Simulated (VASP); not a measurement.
NbRu: single point with LDA

NbRu:

```
Nb Ru
1.0
     3.00000    0.00000    0.00000
     0.00000    3.00000    0.00000
     0.00000    0.00000    3.38000
Nb Ru
1 1
Direct
  0.00000 0.00000 0.00000
  0.50000 0.50000 0.50000
```

```json
{
  "Program": "VASP 6.6.1",
  "Task": "single point",
  "Functional": "LDA",
  "Potentials or basis": "VASP PAW LDA potentials, release 64 (Nb_sv, Ru_pv)",
  "Cutoff": "520 eV",
  "k mesh": "11 × 11 × 10",
  "Occupations": "fermi-dirac, width 0.08 eV",
  "Spin": "no spin polarisation"
}
```

```
Pressure               : -0.1 GPa
Band gap on the k mesh : none (metal or under the smearing width)
```

Stress tensor (GPa, compression positive):
```
-0.03  0.00  0.00
 0.00 -0.03  0.00
 0.00  0.00 -0.15
```

Levels at points of the mesh, in eV from the Fermi level:
```tsv
k point	band 9	band 10	band 11	band 12	band 13	band 14	band 15	band 16	band 17	band 18
(0.00, 0.00, 0.00)	-5.93	-5.68	-2.37	-2.37	-1.35	0.24	1.72	3.84	4.05	4.05
(0.00, 0.00, 0.50)	-4.34	-3.98	-2.66	-1.63	-1.63	-0.64	0.20	0.61	0.61	2.57
```

It took 53 s on 1 thread of AMD EPYC 7R13 Processor (Zen 3), with other jobs on the host, peak memory 0.16 GiB.
